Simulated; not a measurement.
# ZrO2 (P4_2/nmc): a series of runs

One crystal, ZrO2, is run at these levels: PBE; tasks: band structure.

Everything below comes from runs of the program. Logs are shortened: lines on timing, memory, paths and dates and some standing lists are left out, and cuts for length are marked.

## (1) The structure

It takes space group P4_2/nmc (No. 137, tetragonal). The conventional cell has a = 3.452 Å, b = 3.452 Å, c = 5.177 Å, α = 90.00°, β = 90.00°, γ = 90.00°. Zr (site symmetry -4m2) has 8 O at 2.02 to 2.31 Å as nearest neighbours. O (site symmetry 2mm) has 4 Zr at 2.02 to 2.31 Å as nearest neighbours.

## (2) Band structure, PBE, 10.28 Å³/atom

File input.yaml:

```yaml
crystal:
  lattice:
    - [3.452256, 0.0, 0.0]
    - [0.0, 3.452256, 0.0]
    - [0.0, 0.0, 5.177]
  atoms:
    - { symbol: Zr, position: [0.5, 0.5, 0.5] }
    - { symbol: Zr, position: [0.0, 0.0, 0.0] }
    - { symbol: O, position: [0.5, 0.0, 0.797] }
    - { symbol: O, position: [0.5, 0.0, 0.297] }
    - { symbol: O, position: [0.0, 0.5, 0.703] }
    - { symbol: O, position: [0.0, 0.5, 0.203] }
hamiltonian:
  xc: pbe
  pseudopotentials: { kind: paw }
kpoints:
  mp_grid: { grid: [7, 7, 5] }
  band_path:
    path:
      - [[0.0, 0.0, 0.0], [0.0, 0.5, 0.0], [0.5, 0.5, 0.0], [0.0, 0.0, 0.0], [0.0, 0.0, 0.5], [0.0, 0.5, 0.5], [0.5, 0.5, 0.5], [0.0, 0.0, 0.5]]
      - [[0.0, 0.5, 0.0], [0.0, 0.5, 0.5]]
      - [[0.5, 0.5, 0.0], [0.5, 0.5, 0.5]]
    npoints: 14
scf:
  occupations: { method: fermi_dirac, width: 0.05 }
  n_extra_bands: 15
output:
  forces: true
  stress: true
  eigenvalues: true
  fatbands: true
```

Potentials or basis: built-in PAW.

Command:

```bash
$ dft run input.yaml --threads 2 --pin off --max-ram 5632MiB --backend cpu --events-out ev --progress --plain --runs-dir out
```

Output:

```text
Warning: RAYON_NUM_THREADS=2 ignored (pool sized by the plan → 2); use --threads N
scf.n_extra_bands = 15 over 24 filled bands (N_el = 48.0): the run solves 39 bands
Engine: dft, aarch64-unknown-linux-gnu
Pseudopotentials: kind: paw
Pseudopotential: Zr, paw, valence charge 12, recommended cutoff 420 eV (normal), Zr.paw
Pseudopotential: O, paw, valence charge 6, recommended cutoff 420 eV (normal), O.paw
Functional definition: PBE
  parameter kappa = 0.804
  parameter beta = 0.06672455060314922
  exchange = pbe_x(kappa = kappa, mu = beta*pi^2/3)
  correlation = pbe_c(beta = beta)
Crystal: 6 atoms, lattice volume = 61.700 Å³
Basis set: ecut = 420 eV, 1221 PW (Γ), exchange–correlation on 48×48×72 points (8 copies of the dense FFT grid, shifted against one another)
Bands: 39, of which v1, the nominal top of the filled ones, is band 24 counted from 1 (23 counted from 0)
Symmetry: 16 space group operations
Space group: P42/nmc (ITA 137), of the structure as read, at distance tolerance 4.0e-5 Å
k-points: 30 of 245
Non-local potential: Zr, projectors of the file, l = 0: 3, l = 1: 2, l = 2: 2, l = 3: 2
Non-local potential: O, projectors of the file, l = 0: 2, l = 1: 2, l = 2: 1
PAW form: soft (Blöchl's): semilocal exchange-correlation on the pseudo side does not see the compensation charge
PAW one-centre angular grid: Zr, 590 points (default); XC on 64 Gauss nodes
PAW one-centre angular grid: O, 110 points (default); XC on 64 Gauss nodes
Initial density: superposition of atomic densities (neutral atoms: chi_scale 0, normalization atom), corrected by the library's trained network
Initial wavefunctions: pseudopotential atomic-orbital guess
Functional: x = pbe(κ = 0.804, μ = 0.2195149727645171), c = pbe(β = 0.06672455060314922)
SCF iter   1: F=—  HF=-10647.164567 eV  |F-HF|=—  |Δ(HF+E_count)|=         —  Δρ=3.76e-3  dr2=2.02e-3  ethr=1.77e-3  ⟨swp⟩=5.8  Hψ=5179  notcnv=0  defer=20
preconditioner: auto → Resta (q_TF=auto, 2.616 Å⁻¹)  ε∞=3.3  [insulator: Δε(μ)=4.443 eV  Ē_g=20.870 eV  σ=0.050 eV  W_gap=1.00  n_scr=20 (ndim 8)  ℏωp=31.4 eV  f_vac=0.010  D(μ)=0.00/eV (n_scr^D=0)  ε∞_Penn≈3.3]
SCF iter   2: F=—  HF=-10647.164687 eV  |F-HF|=—  |Δ(HF+E_count)|=   1.20e-4  Δρ=1.91e-3  dr2=5.36e-4  ethr=4.21e-6  ⟨swp⟩=2.2  Hψ=1850  notcnv=0  defer=60
SCF iter   3: F=—  HF=-10647.165011 eV  |F-HF|=—  |Δ(HF+E_count)|=   3.24e-4  Δρ=3.26e-4  dr2=4.56e-5  ethr=1.12e-6  ⟨swp⟩=2.4  Hψ=1481  notcnv=0  defer=60
SCF iter   4: F=—  HF=-10647.164881 eV  |F-HF|=—  |Δ(HF+E_count)|=   1.29e-4  Δρ=9.37e-5  dr2=3.75e-6  ethr=9.50e-8  ⟨swp⟩=2.0  Hψ=1324  notcnv=0  defer=60
SCF iter   5: F=—  HF=-10647.164884 eV  |F-HF|=—  |Δ(HF+E_count)|=   2.35e-6  Δρ=2.75e-5  dr2=4.10e-7  ethr=7.82e-9  ⟨swp⟩=2.0  Hψ=1242  notcnv=0  defer=60
SCF iter   6: F=-10647.164884 eV  HF=-10647.164884 eV  |F-HF|=6.37e-9  |Δ(HF+E_count)|=   2.21e-7  Δρ=1.10e-5  dr2=4.99e-8  ethr=2.08e-10  ⟨swp⟩=8.9  Hψ=5606  notcnv=0
SCF 1 converged in 6 iterations: F = -10647.164884 eV  dr2 = 4.99e-8
NSCF: frozen V_eff on 129 k-points
SCF converged after 6 iterations
Free energy (F): -10647.164884 eV
Harris-Foulkes:  -10647.164884 eV  (|F-HF|=6.37e-9)
Internal energy: -10647.164884 eV  (E = F + TS)
E sigma→0 (E₀):  -10647.164884 eV
Fermi energy:    14.977248 eV
--- Per-component energies (eV) ---
  E_band       = -72.003196
  E_kinetic    = 1393.211939
  E_local      = -2203.597388  (includes V_loc(G=0)·N_el)
  E_nonlocal   = 343.822919
  E_hartree    = 734.142028
  E_xc         = -628.286726
  E_vxc        = -771.588396  (∫ρ·V_xc dr)
  E_paw        = -6539.668652  (= ΣΔE_a)
  E_vpaw       = -302.139067  (= ΣTr[D̂ρ^β])
  E_aug_tail   = 0.009885  (compensation charges beyond the density's cutoff)
  E_ewald      = -3746.798889
  E_smearing   = -0.000000  (= −TS)
  E_closure    = 0.000000  (closes the sum)
  Σ components = -10647.164884   (vs F -10647.164884, Δ=0.00e0)
--- Forces (eV/Å), atoms counted from 1 ---
  atom   1  Zr     0.00000000     0.00000000    -0.00000000
  atom   2  Zr    -0.00000000     0.00000000     0.00000000
  atom   3  O      0.00000000     0.00000000    -0.26827073
  atom   4  O     -0.00000000     0.00000000    -0.26827073
  atom   5  O     -0.00000000     0.00000000     0.26827073
  atom   6  O      0.00000000     0.00000000     0.26827073
  max |Σ_I F_I| component: 1.11e-16 eV/Å
--- Stress (GPa, compression-positive) ---
       36.013020       0.000000      -0.000000
        0.000000      36.013020       0.000000
       -0.000000       0.000000      19.281462
  P = ⅓ Tr σ = 30.4358 GPa (304.358 kbar)
--- Band table (eV; the first three rows and the last of 30) ---
  k-point 0: bands = ["-34.3493", "-34.2690", "-13.2653", "-12.4425", "-12.4425", "-12.2782", "-12.2429", "-12.2429", "-5.2998", "-3.8290", "-2.9781", "-2.8128", "7.2867", "7.5324", "7.6656", "7.6656", "10.1104", "10.1104", "11.3829", "11.3829", "11.6719", "12.2116", "12.6296", "12.6296", "17.1363", "17.5027", "18.0366", "18.3999", "19.5843", "20.2213", "21.4020", "21.4020", "23.4325", "23.4325", "23.7262", "26.8840", "27.5517", "28.0125", "28.8892"]
  k-point 1: bands = ["-34.3417", "-34.2767", "-13.1853", "-12.4239", "-12.4239", "-12.3911", "-12.2622", "-12.2622", "-5.0833", "-3.7414", "-3.2341", "-2.9043", "7.6030", "7.8057", "7.8057", "7.9208", "9.6192", "9.6192", "11.0525", "11.6357", "11.7816", "11.7816", "12.6563", "12.6563", "17.2387", "17.6592", "18.1423", "18.2560", "20.1356", "20.7366", "21.4681", "21.4681", "23.0965", "23.0965", "23.4603", "24.8731", "27.9255", "29.2006", "29.2006"]
  k-point 2: bands = ["-34.3217", "-34.2969", "-12.9644", "-12.6636", "-12.3750", "-12.3750", "-12.3122", "-12.3122", "-4.5240", "-3.8284", "-3.5006", "-3.1785", "8.2112", "8.2112", "8.4940", "8.8609", "8.8609", "8.9502", "9.7642", "10.3303", "12.2131", "12.2131", "12.6982", "12.6982", "17.5219", "17.9074", "18.0020", "18.2175", "21.2778", "21.7288", "21.7288", "21.8996", "22.4265", "22.4265", "22.5664", "23.1692", "28.1936", "29.1353", "29.8453"]
  k-point 29: bands = ["-34.2531", "-34.2519", "-13.0888", "-13.0696", "-12.9077", "-12.8720", "-12.4460", "-12.4428", "-3.4108", "-3.3732", "-3.1043", "-3.0396", "7.8044", "7.8732", "8.6616", "8.7679", "10.1265", "10.3409", "10.5569", "10.8086", "11.6212", "11.6702", "12.5858", "12.6491", "18.2826", "18.3116", "18.4854", "18.5267", "20.0527", "20.1913", "20.2176", "20.2999", "21.6159", "21.6578", "26.0090", "26.2091", "29.3436", "29.4372", "29.8636"]
```

It took 7.5 s on 2 threads of Arm Neoverse V2, shared host; peak memory 0.39 GiB.

Results:

```yaml
Free_energy: -10647.1649 eV
Pressure: 30.4 GPa
Largest_force: 0.268 eV/Å
Band_gap_on_the_k_mesh: 4.44 eV, indirect (least direct gap 4.51 eV)
Band_gap_along_the_path: 4.36 eV, indirect (least direct gap 4.51 eV)
```

Caveat: the k mesh misses the band edges, so the gap on the mesh is wider than the one along the path; the pressure holds a Pulay correction of +0.8 GPa for the finite cutoff.

## (3) Band structure, PBE, 10.72 Å³/atom

input.yaml, as its differences from that of step 2:

```diff
@@ -2,4 +2,4 @@
   lattice:
-    - [3.452256, 0.0, 0.0]
-    - [0.0, 3.452256, 0.0]
+    - [3.524178, 0.0, 0.0]
+    - [0.0, 3.524178, 0.0]
     - [0.0, 0.0, 5.177]
@@ -16,3 +16,3 @@
 kpoints:
-  mp_grid: { grid: [7, 7, 5] }
+  mp_grid: { grid: [6, 6, 5] }
   band_path:
@@ -30,2 +30,2 @@
   eigenvalues: true
-  fatbands: true
+  fatbands: false
```

Potentials or basis: built-in PAW.

Command:

```bash
$ dft run input.yaml --threads 2 --pin off --max-ram 5632MiB --backend cpu --events-out ev --progress --plain --runs-dir out
```

Wall time 5.1 s (2 threads of Arm Neoverse V2, shared host); peak memory 0.39 GiB.

Results (log left out):

```yaml
Free_energy: -10647.6080 eV
Pressure: 16.7 GPa
Largest_force: 0.099 eV/Å
Band_gap_on_the_k_mesh: 4.22 eV, indirect (least direct gap 4.32 eV)
Band_gap_along_the_path: 4.21 eV, indirect (least direct gap 4.32 eV)
```

Caveat: the pressure holds a Pulay correction of +0.8 GPa for the finite cutoff.
